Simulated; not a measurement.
# InTe: stiffness from strained cells

How stiff is the crystal, and how unevenly? Runs: reference run (LAPW); at 2 GPa (LAPW). Companion runs by PAW are cited.

Program: an electronic-structure code. Level of theory: DFT PBEsol, all-electron LAPW, scalar-relativistic unless said. These are calculated values, not measurements.

2 further runs of the same task are left out: 2 set aside as unsound or not needed.

### 1 The starting structure

Symmetry: Fm-3m, No. 225, cubic system. Conventional cell: a = 6.163 Å, b = 6.163 Å, c = 6.163 Å, α = 90.00°, β = 90.00°, γ = 90.00°. Around In (site symmetry m-3m) lie 6 Te at 3.08 Å. Te (site symmetry m-3m) has 6 In at 3.08 Å as nearest neighbours.

Coordinates:

```cif
data_structure
_symmetry_space_group_name_H-M 'P 1'
_symmetry_Int_Tables_number 1
_cell_length_a 4.3582
_cell_length_b 4.3582
_cell_length_c 4.3582
_cell_angle_alpha 60.000
_cell_angle_beta 60.000
_cell_angle_gamma 60.000
_cell_volume 58.53
loop_
_atom_site_label
_atom_site_type_symbol
_atom_site_fract_x
_atom_site_fract_y
_atom_site_fract_z
_atom_site_occupancy
In1 In 0.00000 0.00000 0.00000 1
Te1 Te 0.50000 0.50000 0.50000 1
```

Cartesian axes are those of the input's lattice vectors. The structure goes back to a database entry.

### 2 Reference run, LAPW

Input file input.yaml:

```yaml
crystal:
  lattice:
    - [0.0, 3.08172730578, 3.08172730578]
    - [3.08172730578, 0.0, 3.08172730578]
    - [3.08172730578, 3.08172730578, 0.0]
  atoms:
    - { symbol: In, position: [0.0, 0.0, 0.0] }
    - { symbol: Te, position: [0.5, 0.5, 0.5] }
kpoints:
  mp_grid: { grid: [14, 14, 14] }
scf:
  occupations: { method: fermi_dirac, width: 0.1 }
hamiltonian:
  xc: pbesol
  pseudopotentials: { kind: all_electron, lapw: { basis_error: 0.001 } }
elastic:
  mode: relaxed_ion
  stencil: two_point
  amplitude: 0.005
```

Command:

```bash
> dft run input.yaml --threads 1 --pin off --max-ram 2560MiB --backend cpu --events-out ev --progress --plain --runs-dir out
```

The log of the run:

```text
LAPW: plane waves up to 7.511 Å⁻¹, error target 1.0e-3 eV per atom; small_component_spin mean_spin; In in spheres of 1.511 Å, 21 of its electrons in bands, Dirac shells []; Te in spheres of 1.478 Å, 24 of its electrons in bands, Dirac shells [] (how accurate: hamiltonian.pseudopotentials.lapw.basis_error, Limitations)
Engine: dft
Pseudopotentials: kind: all_electron
Pseudopotential: In, LAPW, valence charge 21, lapw/all_electron/scalar/gaussian/In, Koelling and Harmon's equation, gaussian nucleus
Pseudopotential: Te, LAPW, valence charge 24, lapw/all_electron/scalar/gaussian/Te, Koelling and Harmon's equation, gaussian nucleus
Functional definition: PBEsol
  exchange = pbesol_x
  correlation = pbesol_c
Crystal: 2 atoms, lattice volume = 58.535 Å³
Basis set: ecut = 214.94505998089863 eV, 411 PW (Γ), exchange–correlation at level 2
Bands: 27, of which v1, the nominal top of the filled ones, is band 23 counted from 1 (22 counted from 0)
Symmetry: 48 space group operations
Space group: Fm-3m (ITA 225), of the structure as read, at distance tolerance 3.9e-5 Å
k-points: 104 of 2744
Non-local potential: In, projectors of the file, none
Non-local potential: Te, projectors of the file, none
Initial density: superposition of atomic densities (chi_scale 0.1, normalization cell, long waves kept (reshape's long-wave potential 0.00 eV rms))
Initial wavefunctions: plane waves of lowest kinetic energy (no species holds an atomic orbital)
Functional: x = pbesol(κ = 0.804, μ = 0.12345679012345678), c = pbesol(β = 0.046)
iter 1 solved again at ethr=3.34e-4 eV; its pass at ethr=1.00e-1 eV (dr2=1.50e-1 eV) is discarded
SCF iter   1: F=—  HF=-344780.155707 eV  |F-HF|=—  |Δ(HF+E_count)|=         —  Δρ=1.20e-2  dr2=1.51e-1  ethr=3.34e-4  ⟨swp⟩=2.9  Hψ=18213  notcnv=0
preconditioner: auto → LDOS  [metal: Δε(μ)=0.008 eV  Ē_g=13.985 eV  σ=0.100 eV  W_gap=0.02  n_scr=14 (ndim 8)  ℏωp=21.2 eV  f_vac=0.024  D(μ)=1.02/eV (n_scr^D=8)  β→1.0]
iter 2 solved again at ethr=1.33e-5 eV; its pass at ethr=3.34e-4 eV (dr2=5.98e-3 eV) is discarded
SCF iter   2: F=—  HF=-344780.103622 eV  |F-HF|=—  |Δ(HF+E_count)|=   5.21e-2  Δρ=2.35e-3  dr2=5.96e-3  ethr=1.33e-5  ⟨swp⟩=2.0  Hψ=14394  notcnv=0
preconditioner: auto → Kerker (q_TF=auto, 2.611 Å⁻¹)  [metal: Δε(μ)=0.023 eV  Ē_g=14.368 eV  σ=0.100 eV  W_gap=0.06  n_scr=14 (ndim 8)  ℏωp=21.2 eV  f_vac=0.044  D(μ)=0.99/eV (n_scr^D=0)  β→0.5]
SCF iter   3: F=—  HF=-344780.099263 eV  |F-HF|=—  |Δ(HF+E_count)|=   4.36e-3  Δρ=1.95e-3  dr2=4.90e-3  ethr=1.33e-5  ⟨swp⟩=2.4  Hψ=8264  notcnv=0
SCF iter   4: F=—  HF=-344780.093455 eV  |F-HF|=—  |Δ(HF+E_count)|=   5.81e-3  Δρ=7.51e-4  dr2=6.84e-4  ethr=1.09e-5  ⟨swp⟩=2.0  Hψ=8207  notcnv=0
SCF iter   5: F=—  HF=-344780.093527 eV  |F-HF|=—  |Δ(HF+E_count)|=   7.17e-5  Δρ=3.17e-4  dr2=1.44e-4  ethr=1.52e-6  ⟨swp⟩=2.0  Hψ=8207  notcnv=0
SCF iter   6: F=—  HF=-344780.093495 eV  |F-HF|=—  |Δ(HF+E_count)|=   3.22e-5  Δρ=1.54e-4  dr2=2.47e-5  ethr=3.20e-7  ⟨swp⟩=2.0  Hψ=8207  notcnv=0
SCF iter   7: F=—  HF=-344780.093491 eV  |F-HF|=—  |Δ(HF+E_count)|=   3.76e-6  Δρ=5.47e-5  dr2=2.57e-6  ethr=5.49e-8  ⟨swp⟩=2.0  Hψ=8209  notcnv=0
SCF iter   8: F=—  HF=-344780.093492 eV  |F-HF|=—  |Δ(HF+E_count)|=   1.21e-6  Δρ=1.97e-5  dr2=3.00e-7  ethr=5.72e-9  ⟨swp⟩=2.7  Hψ=8352  notcnv=0
SCF iter   9: F=—  HF=-344780.093493 eV  |F-HF|=—  |Δ(HF+E_count)|=   3.17e-7  Δρ=3.64e-6  dr2=1.04e-8  ethr=6.68e-10  ⟨swp⟩=3.0  Hψ=8675  notcnv=0
SCF iter  10: F=—  HF=-344780.093493 eV  |F-HF|=—  |Δ(HF+E_count)|=   7.68e-9  Δρ=8.79e-7  dr2=5.48e-10  ethr=2.32e-11  ⟨swp⟩=3.0  Hψ=8631  notcnv=0
SCF iter  11: F=—  HF=-344780.093493 eV  |F-HF|=—  |Δ(HF+E_count)|=  2.33e-10  Δρ=1.68e-7  dr2=1.29e-11  ethr=2.65e-12 (applied; sched 1.22e-12)  ⟨swp⟩=2.5  Hψ=8262  notcnv=0
SCF iter  12: F=—  HF=-344780.093493 eV  |F-HF|=—  |Δ(HF+E_count)|=  3.49e-10  Δρ=5.67e-8  dr2=1.59e-12  ethr=2.58e-12 (applied; sched 1.00e-12)  ⟨swp⟩=2.0  Hψ=8208  notcnv=0
SCF iter  13: F=—  HF=-344780.093493 eV  |F-HF|=—  |Δ(HF+E_count)|=  4.07e-10  Δρ=2.67e-8  dr2=3.60e-13  ethr=2.58e-12 (applied; sched 1.00e-12)  ⟨swp⟩=2.0  Hψ=8208  notcnv=0
SCF iter  14: F=-344780.093493 eV  HF=-344780.093493 eV  |F-HF|=2.91e-10  |Δ(HF+E_count)|=  3.49e-10  Δρ=7.17e-9  dr2=2.83e-14  ethr=2.58e-12 (applied; sched 1.00e-12)  ⟨swp⟩=2.0  Hψ=8208  notcnv=0
SCF 1 converged in 14 iterations: F = -344780.093493 eV  dr2 = 2.83e-14
Crystal: 2 atoms, lattice volume = 58.242 Å³
Basis set: ecut = 215.66454219153493 eV, 411 PW (Γ), exchange–correlation at level 2
Symmetry: 16 space group operations
k-points: 244 of 2744
Initial density: handed on by an earlier stage of this run
Initial wavefunctions: plane waves of lowest kinetic energy (no species holds an atomic orbital; no wavefunctions were taken with the density)
iter 1 solved again at ethr=7.40e-8 eV; its pass at ethr=1.00e-1 eV (dr2=3.33e-5 eV) is discarded
SCF iter   1: F=—  HF=-344780.093130 eV  |F-HF|=—  |Δ(HF+E_count)|=         —  Δρ=1.98e-4  dr2=2.70e-5  ethr=7.40e-8  ⟨swp⟩=5.4  Hψ=56699  notcnv=0
preconditioner: auto → Kerker (q_TF=auto, 2.613 Å⁻¹)  [metal: Δε(μ)=0.008 eV  Ē_g=14.312 eV  σ=0.100 eV  W_gap=0.02  n_scr=14 (ndim 8)  ℏωp=21.2 eV  f_vac=0.046  D(μ)=0.98/eV (n_scr^D=0)]
SCF iter   2: F=—  HF=-344780.093126 eV  |F-HF|=—  |Δ(HF+E_count)|=   3.17e-6  Δρ=1.35e-4  dr2=1.35e-5  ethr=6.00e-8  ⟨swp⟩=2.0  Hψ=19261  notcnv=0
iter 3 solved again at ethr=2.92e-9 eV; its pass at ethr=3.01e-8 eV (dr2=1.31e-6 eV) is discarded
SCF iter   3: F=—  HF=-344780.093124 eV  |F-HF|=—  |Δ(HF+E_count)|=   2.09e-6  Δρ=3.64e-5  dr2=1.31e-6  ethr=2.92e-9  ⟨swp⟩=2.0  Hψ=32910  notcnv=0
SCF iter   4: F=—  HF=-344780.093124 eV  |F-HF|=—  |Δ(HF+E_count)|=   8.07e-8  Δρ=8.66e-6  dr2=7.98e-8  ethr=2.91e-9  ⟨swp⟩=2.2  Hψ=19307  notcnv=0
SCF iter   5: F=—  HF=-344780.093124 eV  |F-HF|=—  |Δ(HF+E_count)|=   6.60e-8  Δρ=5.08e-6  dr2=2.49e-8  ethr=1.77e-10  ⟨swp⟩=2.1  Hψ=19293  notcnv=0
SCF iter   6: F=—  HF=-344780.093124 eV  |F-HF|=—  |Δ(HF+E_count)|=   1.92e-9  Δρ=2.11e-6  dr2=4.60e-9  ethr=5.53e-11  ⟨swp⟩=2.0  Hψ=19261  notcnv=0
SCF iter   7: F=—  HF=-344780.093124 eV  |F-HF|=—  |Δ(HF+E_count)|=   1.05e-9  Δρ=3.89e-7  dr2=1.32e-10  ethr=1.02e-11  ⟨swp⟩=2.6  Hψ=19483  notcnv=0
SCF iter   8: F=—  HF=-344780.093124 eV  |F-HF|=—  |Δ(HF+E_count)|=  5.82e-10  Δρ=1.36e-7  dr2=1.86e-11  ethr=2.58e-12 (applied; sched 1.00e-12)  ⟨swp⟩=2.0  Hψ=19261  notcnv=0
SCF iter   9: F=—  HF=-344780.093124 eV  |F-HF|=—  |Δ(HF+E_count)|=  1.75e-10  Δρ=5.64e-8  dr2=3.01e-12  ethr=2.58e-12 (applied; sched 1.00e-12)  ⟨swp⟩=2.0  Hψ=19261  notcnv=0
SCF iter  10: F=—  HF=-344780.093124 eV  |F-HF|=—  |Δ(HF+E_count)|=  5.82e-11  Δρ=4.47e-8  dr2=1.34e-12  ethr=2.58e-12 (applied; sched 1.00e-12)  ⟨swp⟩=2.0  Hψ=19261  notcnv=0
SCF iter  11: F=—  HF=-344780.093124 eV  |F-HF|=—  |Δ(HF+E_count)|=  2.33e-10  Δρ=1.44e-8  dr2=1.22e-13  ethr=2.58e-12 (applied; sched 1.00e-12)  ⟨swp⟩=2.0  Hψ=19261  notcnv=0
SCF iter  12: F=-344780.093124 eV  HF=-344780.093124 eV  |F-HF|=1.16e-10  |Δ(HF+E_count)|=  5.82e-11  Δρ=2.55e-9  dr2=2.19e-15  ethr=2.58e-12 (applied; sched 1.00e-12)  ⟨swp⟩=2.0  Hψ=19261  notcnv=0
SCF 2 converged in 12 iterations: F = -344780.093124 eV  dr2 = 2.19e-15
Crystal: 2 atoms, lattice volume = 58.827 Å³
Basis set: ecut = 214.23154858800086 eV, 411 PW (Γ), exchange–correlation at level 2
iter 1 solved again at ethr=8.04e-8 eV; its pass at ethr=1.00e-1 eV (dr2=3.62e-5 eV) is discarded
SCF iter   1: F=—  HF=-344780.093124 eV  |F-HF|=—  |Δ(HF+E_count)|=         —  Δρ=1.98e-4  dr2=2.76e-5  ethr=8.04e-8  ⟨swp⟩=5.4  Hψ=56573  notcnv=0
preconditioner: auto → Kerker (q_TF=auto, 2.609 Å⁻¹)  [metal: Δε(μ)=0.009 eV  Ē_g=14.270 eV  σ=0.100 eV  W_gap=0.02  n_scr=14 (ndim 8)  ℏωp=21.1 eV  f_vac=0.047  D(μ)=0.99/eV (n_scr^D=0)]
SCF iter   2: F=—  HF=-344780.093120 eV  |F-HF|=—  |Δ(HF+E_count)|=   3.31e-6  Δρ=1.35e-4  dr2=1.37e-5  ethr=6.13e-8  ⟨swp⟩=2.0  Hψ=19261  notcnv=0
SCF iter   3: F=—  HF=-344780.093118 eV  |F-HF|=—  |Δ(HF+E_count)|=   1.99e-6  Δρ=3.81e-5  dr2=1.45e-6  ethr=3.05e-8  ⟨swp⟩=2.0  Hψ=19261  notcnv=0
iter 4 solved again at ethr=1.53e-10 eV; its pass at ethr=3.23e-9 eV (dr2=6.88e-8 eV) is discarded
SCF iter   4: F=—  HF=-344780.093118 eV  |F-HF|=—  |Δ(HF+E_count)|=   9.37e-8  Δρ=8.20e-6  dr2=6.85e-8  ethr=1.53e-10  ⟨swp⟩=2.0  Hψ=32961  notcnv=0
SCF iter   5: F=—  HF=-344780.093118 eV  |F-HF|=—  |Δ(HF+E_count)|=   5.64e-8  Δρ=5.22e-6  dr2=2.84e-8  ethr=1.52e-10  ⟨swp⟩=2.1  Hψ=19288  notcnv=0
SCF iter   6: F=—  HF=-344780.093118 eV  |F-HF|=—  |Δ(HF+E_count)|=   2.44e-9  Δρ=2.56e-6  dr2=6.64e-9  ethr=6.30e-11  ⟨swp⟩=2.0  Hψ=19261  notcnv=0
SCF iter   7: F=—  HF=-344780.093118 eV  |F-HF|=—  |Δ(HF+E_count)|=   2.15e-9  Δρ=1.00e-6  dr2=1.06e-9  ethr=1.48e-11  ⟨swp⟩=2.1  Hψ=19282  notcnv=0
SCF iter   8: F=—  HF=-344780.093118 eV  |F-HF|=—  |Δ(HF+E_count)|=   1.22e-9  Δρ=3.61e-7  dr2=8.88e-11  ethr=2.65e-12 (applied; sched 2.36e-12)  ⟨swp⟩=2.2  Hψ=19307  notcnv=0
SCF iter   9: F=—  HF=-344780.093118 eV  |F-HF|=—  |Δ(HF+E_count)|=  4.66e-10  Δρ=8.82e-8  dr2=8.45e-12  ethr=2.58e-12 (applied; sched 1.00e-12)  ⟨swp⟩=2.0  Hψ=19261  notcnv=0
SCF iter  10: F=—  HF=-344780.093118 eV  |F-HF|=—  |Δ(HF+E_count)|=  2.33e-10  Δρ=3.63e-8  dr2=1.03e-12  ethr=2.58e-12 (applied; sched 1.00e-12)  ⟨swp⟩=2.0  Hψ=19261  notcnv=0
SCF iter  11: F=-344780.093118 eV  HF=-344780.093118 eV  |F-HF|=4.07e-10  |Δ(HF+E_count)|=  4.07e-10  Δρ=9.83e-9  dr2=5.79e-14  ethr=2.58e-12 (applied; sched 1.00e-12)  ⟨swp⟩=2.0  Hψ=19261  notcnv=0
SCF 3 converged in 11 iterations: F = -344780.093118 eV  dr2 = 5.79e-14
Crystal: 2 atoms, lattice volume = 58.534 Å³
Basis set: ecut = 214.94595558997983 eV, 411 PW (Γ), exchange–correlation at level 2
Symmetry: 8 space group operations
k-points: 428 of 2744
iter 1 solved again at ethr=2.79e-8 eV; its pass at ethr=1.00e-1 eV (dr2=1.26e-5 eV) is discarded
SCF iter   1: F=—  HF=-344780.093446 eV  |F-HF|=—  |Δ(HF+E_count)|=         —  Δρ=6.48e-5  dr2=4.47e-6  ethr=2.79e-8  ⟨swp⟩=5.7  Hψ=102062  notcnv=0
preconditioner: auto → Kerker (q_TF=auto, 2.611 Å⁻¹)  [metal: Δε(μ)=0.012 eV  Ē_g=14.289 eV  σ=0.100 eV  W_gap=0.03  n_scr=14 (ndim 8)  ℏωp=21.2 eV  f_vac=0.046  D(μ)=0.98/eV (n_scr^D=0)]
SCF iter   2: F=—  HF=-344780.093445 eV  |F-HF|=—  |Δ(HF+E_count)|=   8.31e-7  Δρ=4.42e-5  dr2=2.29e-6  ethr=9.94e-9  ⟨swp⟩=2.0  Hψ=33783  notcnv=0
SCF iter   3: F=—  HF=-344780.093445 eV  |F-HF|=—  |Δ(HF+E_count)|=   5.77e-7  Δρ=1.44e-5  dr2=3.09e-7  ethr=5.09e-9  ⟨swp⟩=2.9  Hψ=34375  notcnv=0
iter 4 solved again at ethr=1.93e-11 eV; its pass at ethr=6.87e-10 eV (dr2=8.68e-9 eV) is discarded
SCF iter   4: F=—  HF=-344780.093445 eV  |F-HF|=—  |Δ(HF+E_count)|=   5.76e-8  Δρ=3.54e-6  dr2=8.69e-9  ethr=1.93e-11  ⟨swp⟩=2.0  Hψ=58648  notcnv=0
SCF iter   5: F=—  HF=-344780.093445 eV  |F-HF|=—  |Δ(HF+E_count)|=   2.15e-9  Δρ=1.92e-6  dr2=2.31e-9  ethr=1.93e-11  ⟨swp⟩=2.1  Hψ=33812  notcnv=0
SCF iter   6: F=—  HF=-344780.093445 eV  |F-HF|=—  |Δ(HF+E_count)|=   1.05e-9  Δρ=8.67e-7  dr2=4.61e-10  ethr=5.14e-12  ⟨swp⟩=2.5  Hψ=34075  notcnv=0
SCF iter   7: F=—  HF=-344780.093445 eV  |F-HF|=—  |Δ(HF+E_count)|=  1.75e-10  Δρ=2.41e-7  dr2=4.08e-11  ethr=2.65e-12 (applied; sched 1.02e-12)  ⟨swp⟩=2.2  Hψ=33892  notcnv=0
SCF iter   8: F=—  HF=-344780.093445 eV  |F-HF|=—  |Δ(HF+E_count)|=  3.49e-10  Δρ=7.87e-8  dr2=2.39e-12  ethr=2.58e-12 (applied; sched 1.00e-12)  ⟨swp⟩=2.0  Hψ=33783  notcnv=0
SCF iter   9: F=—  HF=-344780.093445 eV  |F-HF|=—  |Δ(HF+E_count)|=  5.24e-10  Δρ=1.77e-8  dr2=1.52e-13  ethr=2.58e-12 (applied; sched 1.00e-12)  ⟨swp⟩=2.0  Hψ=33783  notcnv=0
SCF iter  10: F=-344780.093445 eV  HF=-344780.093445 eV  |F-HF|=1.16e-10  |Δ(HF+E_count)|=  1.75e-10  Δρ=3.76e-9  dr2=6.58e-15  ethr=2.58e-12 (applied; sched 1.00e-12)  ⟨swp⟩=2.0  Hψ=33783  notcnv=0
SCF 4 converged in 10 iterations: F = -344780.093445 eV  dr2 = 6.58e-15
iter 1 solved again at ethr=2.81e-8 eV; its pass at ethr=1.00e-1 eV (dr2=1.26e-5 eV) is discarded
SCF iter   1: F=—  HF=-344780.093446 eV  |F-HF|=—  |Δ(HF+E_count)|=         —  Δρ=6.48e-5  dr2=4.47e-6  ethr=2.81e-8  ⟨swp⟩=5.7  Hψ=102066  notcnv=0
SCF iter   2: F=—  HF=-344780.093445 eV  |F-HF|=—  |Δ(HF+E_count)|=   8.32e-7  Δρ=4.42e-5  dr2=2.29e-6  ethr=9.94e-9  ⟨swp⟩=2.0  Hψ=33783  notcnv=0
SCF iter   3: F=—  HF=-344780.093445 eV  |F-HF|=—  |Δ(HF+E_count)|=   5.77e-7  Δρ=1.44e-5  dr2=3.09e-7  ethr=5.09e-9  ⟨swp⟩=2.9  Hψ=34373  notcnv=0
iter 4 solved again at ethr=1.94e-11 eV; its pass at ethr=6.86e-10 eV (dr2=8.71e-9 eV) is discarded
SCF iter   4: F=—  HF=-344780.093445 eV  |F-HF|=—  |Δ(HF+E_count)|=   5.73e-8  Δρ=3.54e-6  dr2=8.71e-9  ethr=1.94e-11  ⟨swp⟩=2.0  Hψ=58642  notcnv=0
SCF iter   5: F=—  HF=-344780.093445 eV  |F-HF|=—  |Δ(HF+E_count)|=   1.40e-9  Δρ=1.93e-6  dr2=2.33e-9  ethr=1.94e-11  ⟨swp⟩=2.1  Hψ=33813  notcnv=0
SCF iter   6: F=—  HF=-344780.093445 eV  |F-HF|=—  |Δ(HF+E_count)|=  5.24e-10  Δρ=8.71e-7  dr2=4.64e-10  ethr=5.18e-12  ⟨swp⟩=2.5  Hψ=34070  notcnv=0
SCF iter   7: F=—  HF=-344780.093445 eV  |F-HF|=—  |Δ(HF+E_count)|=  1.75e-10  Δρ=2.40e-7  dr2=4.06e-11  ethr=2.65e-12 (applied; sched 1.03e-12)  ⟨swp⟩=2.3  Hψ=33906  notcnv=0
SCF iter   8: F=—  HF=-344780.093445 eV  |F-HF|=—  |Δ(HF+E_count)|=  2.33e-10  Δρ=7.81e-8  dr2=2.36e-12  ethr=2.58e-12 (applied; sched 1.00e-12)  ⟨swp⟩=2.0  Hψ=33783  notcnv=0
SCF iter   9: F=—  HF=-344780.093445 eV  |F-HF|=—  |Δ(HF+E_count)|=    0.00e0  Δρ=1.76e-8  dr2=1.51e-13  ethr=2.58e-12 (applied; sched 1.00e-12)  ⟨swp⟩=2.0  Hψ=33783  notcnv=0
SCF iter  10: F=-344780.093445 eV  HF=-344780.093445 eV  |F-HF|=1.75e-10  |Δ(HF+E_count)|=  1.75e-10  Δρ=3.68e-9  dr2=6.39e-15  ethr=2.58e-12 (applied; sched 1.00e-12)  ⟨swp⟩=2.0  Hψ=33783  notcnv=0
SCF 5 converged in 10 iterations: F = -344780.093445 eV  dr2 = 6.39e-15
SCF converged after 14 iterations
Free energy (F): -344780.093493 eV
Harris-Foulkes:  -344780.093493 eV  (|F-HF|=2.91e-10)
Internal energy: -344780.062023 eV  (E = F + TS)
E sigma→0 (E₀):  -344780.077758 eV
Entropy (-TS):   -0.031469 eV (-15.735 meV/atom)
Fermi energy:    12.331982 eV
--- Per-component energies (eV) ---
  E_band       = -1657.009156
  E_kinetic    = 363055.238464
  E_xc         = -8991.569692
  E_electrostatic = -698843.730796  (all electrons and nuclei)
  E_smearing   = -0.031469  (= −TS)
  E_closure    = 0.000000  (closes the sum)
  E_atoms      = -344773.028487  (free atoms, spherical and without spin; not in F)
  Σ components = -344780.093493   (vs F -344780.093493, Δ=0.00e0)
  Basis errors (estimates in eV, not in F): energy 3.4e-4 per atom: plane waves 3.3e-4 (1.8e-4 summed), levels above the bands 1.3e-26, relativity 9.2e-9, radial functions 9.0e-6, core shells 1.3e-8; eigenvalues (radial functions only) 3.9e-7; not estimated: angular momenta, meshes, grids; target (lapw.basis_error) 1.0e-3; muffin-tin radii In 1.511 Å, Te 1.478 Å
--- Forces (eV/Å), atoms counted from 1 ---
  atom   1  In    -0.00000000    -0.00000000     0.00000000
  atom   2  Te     0.00000000     0.00000000     0.00000000
  max |Σ_I F_I| component: 1.87e-30 eV/Å
--- Stress (GPa, compression-positive) ---
       -0.007974      -0.000000       0.000000
       -0.000000      -0.007974      -0.000000
        0.000000      -0.000000      -0.007974
  P = ⅓ Tr σ = -0.0080 GPa (-0.080 kbar)
--- Band table (eV; the first three rows and the last of 104) ---
  k-point 0: bands = ["-147.0679", "-103.0576", "-97.1712", "-97.1712", "-97.1712", "-61.5820", "-61.5820", "-61.5820", "-24.6157", "-24.6157", "-24.6118", "-24.6118", "-24.6118", "-2.2687", "-2.2687", "-2.2447", "-2.2447", "-2.2447", "-0.2804", "10.0813", "10.7357", "10.7357", "10.7357", "17.6437", "17.6437", "17.6437", "17.8960"]
  k-point 1: bands = ["-147.0679", "-103.0576", "-97.1712", "-97.1712", "-97.1712", "-61.5820", "-61.5820", "-61.5820", "-24.6157", "-24.6157", "-24.6118", "-24.6118", "-24.6118", "-2.2701", "-2.2701", "-2.2447", "-2.2436", "-2.2436", "-0.2378", "9.3977", "10.7420", "10.7420", "11.3603", "17.1248", "17.2548", "17.2548", "17.9911"]
  k-point 2: bands = ["-147.0679", "-103.0576", "-97.1712", "-97.1712", "-97.1712", "-61.5820", "-61.5820", "-61.5820", "-24.6156", "-24.6156", "-24.6117", "-24.6117", "-24.6117", "-2.2744", "-2.2744", "-2.2448", "-2.2402", "-2.2402", "-0.1130", "8.4610", "10.7623", "10.7623", "12.1097", "16.4175", "16.5603", "16.5603", "17.9669"]
  k-point 103: bands = ["-147.0679", "-103.0576", "-97.1712", "-97.1712", "-97.1712", "-61.5821", "-61.5820", "-61.5820", "-24.6159", "-24.6151", "-24.6114", "-24.6110", "-24.6101", "-2.4176", "-2.2764", "-2.2414", "-2.2277", "-2.2017", "1.4989", "6.8855", "7.7052", "8.1267", "12.4072", "15.2209", "17.0484", "18.1981", "20.1423"]
--- Elastic constants: 2 strain directions × 2 members + reference (group order 48) ---
  dense FFT box of the reference and of every strained cell: 24×24×24
  strains applied: 11, 23; error gains: componentwise 1.00 (the most a stress slope's error grows in a printed constant), spectral 1.73 (1 for all six strains in a standard setting)
  C = ∂σ_k/∂η_j (tension-positive GPa; Voigt order 11 22 33 23 13 12):
        81.393     30.986     30.986      0.000      0.000     -0.000
        30.986     81.393     30.986     -0.000      0.000      0.000
        30.986     30.986     81.393     -0.000      0.000      0.000
         0.000     -0.000     -0.000     10.487      0.000     -0.000
        -0.000     -0.000      0.000     -0.000     10.487      0.000
         0.000     -0.000     -0.000     -0.000     -0.000     10.487
  reference stress σ⁰ (GPa):      0.008      0.008      0.008      0.000      0.000      0.000
  no Pulay correction (none for the plane-wave cutoff is built on LAPW): the batch's stresses and constants are at fixed plane waves
  C* (energy form; C + prestress term) asymmetry max|C*_kj − C*_jk| = 7.105e-15 GPa — a small one proves nothing (zero by symmetry where the batch's group is 432, −43m or m−3m); a large one is finite-difference/SCF noise where every solve meets its electron count
  moduli (Voigt/Reuss/Hill, GPa): K = 47.79/47.79/47.79   G = 16.37/13.68/15.03   E = 40.81   ν = 0.358
  mechanically stable: yes (min eigenvalue of sym C = 10.49 GPa)
  where every solve meets its electron count the energy-path curvature estimates C_jj along a normal strain and C_jj − ¼(σ⁰_aa + σ⁰_bb) along a shear (ab), closely only under elastic.basis: deformed
  strain η (Voigt 11):  stress-route row diagonal C_11 = 81.39 GPa, energy-path curvature d²(F+E_count)/dδ²/Ω₀ = 81.34 GPa
         δ    σ_11 (GPa)             F (eV)   n_scf  n_hpsi   n_pw
    -5.000e-3      -0.4180     -344780.0931241      12  285631    444   relax 0 steps, max|allowed force component| 2.96e-30 eV/Å
     5.000e-3       0.3959     -344780.0931182      11  266073    444   relax 0 steps, max|allowed force component| 3.94e-31 eV/Å
  strain η (Voigt 23):  stress-route row diagonal C_44 = 10.49 GPa, energy-path curvature d²(F+E_count)/dδ²/Ω₀ = 10.48 GPa
         δ    σ_23 (GPa)             F (eV)   n_scf  n_hpsi   n_pw
    -5.000e-3      -0.0524     -344780.0934447      10  437480    444   relax 0 steps, max|allowed force component| 1.23e-30 eV/Å
     5.000e-3       0.0524     -344780.0934447      10  437466    444   relax 0 steps, max|allowed force component| 9.98e-30 eV/Å
```

Run time: 4.3 min. Hardware: 1 thread of Intel Xeon Platinum 8488C (Sapphire Rapids), shared host; peak memory 1.5 GiB.

C in GPa (Voigt order xx, yy, zz, yz, xz, xy):

```
81.4 31.0 31.0  0.0  0.0  0.0
31.0 81.4 31.0  0.0  0.0  0.0
31.0 31.0 81.4  0.0  0.0  0.0
 0.0  0.0  0.0 10.5  0.0  0.0
 0.0  0.0  0.0  0.0 10.5  0.0
 0.0  0.0  0.0  0.0  0.0 10.5
```

(Continued in part 2 of 2.)
